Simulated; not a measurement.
# HgS (Fm-3m): a series of runs

One crystal, HgS, is run at these levels: PBE; tasks: single point.

All numbers are computed with an electronic-structure code; they aren't measurements. Logs are shortened: lines on timing, memory, paths and dates and some standing lists are left out, and cuts for length are marked.

### 1 The crystal as given

The structure is cubic, space group Fm-3m (No. 225). The conventional cell has a = 5.582 Å, b = 5.582 Å, c = 5.582 Å, α = 90.00°, β = 90.00°, γ = 90.00°. Around Hg (site symmetry m-3m) lie 6 S at 2.79 Å. S (site symmetry m-3m) has 6 Hg at 2.79 Å as nearest neighbours.

Measurements of this composition are mostly on another form, of space group No. 152.

### 2 Single point, PBE

input.yaml

```yaml
crystal:
  lattice:
    - [0.0, 2.790765, 2.790765]
    - [2.790765, 0.0, 2.790765]
    - [2.790765, 2.790765, 0.0]
  atoms:
    - { symbol: Hg, position: [0.0, 0.0, 0.0] }
    - { symbol: S, position: [0.5, 0.5, 0.5] }
kpoints:
  mp_grid: { grid: [8, 8, 8] }
scf:
  occupations: { method: gaussian, width: 0.026 }
hamiltonian:
  xc: pbe
  pseudopotentials: { kind: all_electron, lapw: { basis_error: 0.001 } }
output:
  forces: true
  stress: true
  eigenvalues: true
```

Potentials or basis: all-electron LAPW, scalar-relativistic.

Command:

```console
$ dft run input.yaml --threads 1 --pin off --max-ram 3072MiB --backend cpu --events-out ev --progress --plain --runs-dir out
```

Log:

```text
Warning: RAYON_NUM_THREADS=1 ignored (pool sized by the plan → 1); use --threads N
LAPW: plane waves up to 7.285 Å⁻¹, error target 1.0e-3 eV per atom; small_component_spin mean_spin; S in spheres of 1.215 Å, 14 of its electrons in bands, Dirac shells []; Hg in spheres of 1.575 Å, 34 of its electrons in bands, Dirac shells [] (how accurate: hamiltonian.pseudopotentials.lapw.basis_error, Limitations)
Engine: dft, aarch64-unknown-linux-gnu
Pseudopotentials: kind: all_electron
Pseudopotential: Hg, LAPW, valence charge 34, lapw/all_electron/scalar/gaussian/Hg, Koelling and Harmon's equation, gaussian nucleus
Pseudopotential: S, LAPW, valence charge 14, lapw/all_electron/scalar/gaussian/S, Koelling and Harmon's equation, gaussian nucleus
Functional definition: PBE
  parameter kappa = 0.804
  parameter beta = 0.06672455060314922
  exchange = pbe_x(kappa = kappa, mu = beta*pi^2/3)
  correlation = pbe_c(beta = beta)
Crystal: 2 atoms, lattice volume = 43.471 Å³
Basis set: ecut = 202.20122423193072 eV, 283 PW (Γ), exchange–correlation at level 2
Bands: 29, of which v1, the nominal top of the filled ones, is band 24 counted from 1 (23 counted from 0)
Symmetry: 48 space group operations
Space group: Fm-3m (ITA 225), of the structure as read, at distance tolerance 3.5e-5 Å
k-points: 29 of 512
Non-local potential: Hg, projectors of the file, none
Non-local potential: S, projectors of the file, none
Initial density: superposition of atomic densities (chi_scale 0.1, normalization cell, long waves kept (reshape's long-wave potential 0.00 eV rms))
Initial wavefunctions: plane waves of lowest kinetic energy (no species holds an atomic orbital)
Functional: x = pbe(κ = 0.804, μ = 0.2195149727645171), c = pbe(β = 0.06672455060314922)
iter 1 solved again at ethr=2.30e-3 eV; its pass at ethr=1.00e-1 eV (dr2=1.10e0 eV) is discarded
SCF iter   1: F=—  HF=-544692.925222 eV  |F-HF|=—  |Δ(HF+E_count)|=         —  Δρ=3.54e-2  dr2=1.11e0  ethr=2.30e-3  ⟨swp⟩=2.1  Hψ=5273  notcnv=0
preconditioner: auto → LDOS  [insulator: Δε(μ)=0.053 eV  Ē_g=11.786 eV  σ=0.026 eV  W_gap=0.81  n_scr=14 (ndim 8)  ℏωp=23.9 eV  f_vac=0.076  D(μ)=1.94/eV (n_scr^D=14)  ε∞_Penn≈5.1  β→1.0]
SCF iter   2: F=—  HF=-544692.526354 eV  |F-HF|=—  |Δ(HF+E_count)|=   3.99e-1  Δρ=1.59e-2  dr2=2.04e-1  ethr=2.30e-3  ⟨swp⟩=2.1  Hψ=2585  notcnv=0
preconditioner: auto → none  [insulator: Δε(μ)=0.072 eV  Ē_g=12.163 eV  σ=0.026 eV  W_gap=0.86  n_scr=14 (ndim 8)  ℏωp=23.9 eV  f_vac=0.100  D(μ)=0.81/eV (n_scr^D=0)  ε∞_Penn≈4.9  β→0.5]
iter 3 solved again at ethr=9.06e-6 eV; its pass at ethr=4.25e-4 eV (dr2=4.35e-3 eV) is discarded
SCF iter   3: F=—  HF=-544692.484479 eV  |F-HF|=—  |Δ(HF+E_count)|=   4.19e-2  Δρ=3.07e-3  dr2=4.35e-3  ethr=9.06e-6  ⟨swp⟩=2.0  Hψ=4370  notcnv=0
SCF iter   4: F=—  HF=-544692.470757 eV  |F-HF|=—  |Δ(HF+E_count)|=   1.37e-2  Δρ=1.67e-3  dr2=1.14e-3  ethr=9.05e-6  ⟨swp⟩=2.9  Hψ=2533  notcnv=0
SCF iter   5: F=—  HF=-544692.471597 eV  |F-HF|=—  |Δ(HF+E_count)|=   8.40e-4  Δρ=2.40e-4  dr2=2.36e-5  ethr=2.38e-6  ⟨swp⟩=2.1  Hψ=2490  notcnv=0
SCF iter   6: F=—  HF=-544692.471614 eV  |F-HF|=—  |Δ(HF+E_count)|=   1.71e-5  Δρ=7.36e-5  dr2=4.51e-6  ethr=4.91e-8  ⟨swp⟩=3.0  Hψ=2545  notcnv=0
SCF iter   7: F=-544692.471613 eV  HF=-544692.471613 eV  |F-HF|=3.46e-8  |Δ(HF+E_count)|=   1.51e-6  Δρ=9.57e-6  dr2=2.52e-8  ethr=9.40e-9  ⟨swp⟩=2.0  Hψ=2438  notcnv=0
SCF 1 converged in 7 iterations: F = -544692.471613 eV  dr2 = 2.52e-8
SCF converged after 7 iterations
Free energy (F): -544692.471613 eV
Harris-Foulkes:  -544692.471613 eV  (|F-HF|=3.46e-8)
Internal energy: -544692.471269 eV  (E = F + TS)
E sigma→0 (E₀):  -544692.471441 eV
Entropy (-TS):   -0.000344 eV (-0.172 meV/atom)
Fermi energy:    12.321726 eV
--- Per-component energies (eV) ---
  E_band       = -2711.983022
  E_kinetic    = 621636.907214
  E_xc         = -10832.952264
  E_electrostatic = -1155496.426219  (all electrons and nuclei)
  E_smearing   = -0.000344  (= −TS)
  E_closure    = 0.000000  (closes the sum)
  E_atoms      = -544688.254852  (free atoms, spherical and without spin; not in F)
  Σ components = -544692.471613   (vs F -544692.471613, Δ=0.00e0)
  Basis errors (estimates in eV, not in F): energy 3.6e-4 per atom: plane waves 3.2e-4 (1.8e-4 summed), levels above the bands 0.0e0, relativity 5.6e-8, radial functions 3.6e-5, core shells 1.9e-7; eigenvalues (radial functions only) 6.5e-6; not estimated: angular momenta, meshes, grids; target (lapw.basis_error) 1.0e-3; muffin-tin radii S 1.215 Å, Hg 1.575 Å
--- Forces (eV/Å), atoms counted from 1 ---
  atom   1  Hg    -0.00000000     0.00000000     0.00000000
  atom   2  S      0.00000000    -0.00000000    -0.00000000
  max |Σ_I F_I| component: 7.89e-31 eV/Å
--- Stress (GPa, compression-positive) ---
       -0.662815       0.000000       0.000000
        0.000000      -0.662815      -0.000000
        0.000000      -0.000000      -0.662815
  P = ⅓ Tr σ = -0.6628 GPa (-6.628 kbar)
--- Band table (eV; the first three rows and the last of 29) ---
  k-point 0: bands = ["-192.9900", "-137.7749", "-137.7749", "-137.7749", "-101.7529", "-79.6990", "-79.6966", "-79.6966", "-79.6966", "-79.6948", "-79.6948", "-79.6948", "-50.2171", "-50.2171", "-50.2171", "-0.8090", "6.1773", "6.1773", "6.1773", "6.1818", "6.1818", "11.1024", "11.1024", "11.1024", "11.4630", "21.8818", "21.8818", "21.8818", "23.1259"]
  k-point 1: bands = ["-192.9900", "-137.7750", "-137.7749", "-137.7749", "-101.7529", "-79.6990", "-79.6966", "-79.6966", "-79.6966", "-79.6948", "-79.6948", "-79.6948", "-50.2173", "-50.2171", "-50.2171", "-0.6776", "6.0855", "6.0855", "6.1387", "6.2230", "6.2230", "9.6378", "11.2894", "11.2894", "12.9947", "20.2655", "21.2317", "21.2317", "22.6840"]
  k-point 2: bands = ["-192.9900", "-137.7750", "-137.7749", "-137.7749", "-101.7529", "-79.6990", "-79.6966", "-79.6966", "-79.6966", "-79.6948", "-79.6948", "-79.6948", "-50.2179", "-50.2172", "-50.2172", "-0.3254", "5.8745", "5.8745", "5.9566", "6.3345", "6.3345", "8.3470", "11.7452", "11.7452", "14.4853", "18.4179", "19.6434", "19.6434", "22.8193"]
  k-point 28: bands = ["-192.9900", "-137.7749", "-137.7749", "-137.7749", "-101.7529", "-79.6990", "-79.6967", "-79.6967", "-79.6966", "-79.6948", "-79.6948", "-79.6948", "-50.2182", "-50.2182", "-50.2178", "0.2527", "5.8073", "6.1174", "6.1174", "6.6040", "6.9913", "8.7671", "9.1241", "9.1241", "14.4897", "18.6536", "19.6904", "19.6904", "24.7298"]
```

Wall time 5 s (1 thread of Arm Neoverse V2, shared host); peak memory 0.28 GiB.

Results:

| Property | Result |
| --- | --- |
| Free energy | -544692.4716 eV |
| Pressure | -0.7 GPa |
| Band gap on the k mesh | none (metal or under the smearing width) |

Levels at points of the mesh, in eV from the Fermi level:
```tsv
k point	band 21	band 22	band 23	band 24	band 25	band 26	band 27	band 28
(0.00, 0.00, 0.00)	-6.14	-1.22	-1.22	-1.22	-0.86	9.56	9.56	9.56
(0.00, 0.00, -0.50)	-5.82	-4.80	0.13	0.13	3.20	4.74	5.62	5.62
(0.00, -0.50, -0.50)	-5.15	-4.29	-2.43	-2.43	-1.60	6.71	8.98	10.53
```

The run has no spin-orbit coupling, so splittings on Hg are missing.

### 3 Single point, PBE

input.yaml: that of step 2 with these lines changed.

```diff
@@ -11,3 +11,3 @@
 scf:
-  occupations: { method: gaussian, width: 0.026 }
+  occupations: { method: gaussian, width: 0.011 }
 hamiltonian:
```

Potentials or basis: all-electron LAPW, scalar-relativistic.

Command:

```console
$ dft run input.yaml --threads 1 --pin off --max-ram 3072MiB --backend cpu --events-out ev --progress --plain --runs-dir out
```

Run time: 5.1 s. Hardware: 1 thread of Arm Neoverse V2, shared host; peak memory 0.28 GiB.

The run converged. Its results:

- Free energy: -544692.4714 eV
- Pressure: -0.7 GPa
- Band gap on the k mesh: none (metal or under the smearing width)

Levels at points of the mesh, in eV from the Fermi level:
```
             k point  band 21  band 22  band 23  band 24  band 25  band 26  band 27  band 28
  (0.00, 0.00, 0.00)    -6.12    -1.20    -1.20    -1.20    -0.84     9.58     9.58     9.58
 (0.00, 0.00, -0.50)    -5.81    -4.79     0.14     0.14     3.21     4.76     5.64     5.64
(0.00, -0.50, -0.50)    -5.13    -4.28    -2.41    -2.41    -1.59     6.73     8.99    10.55
```

The run has no spin-orbit coupling, so splittings on Hg are missing.
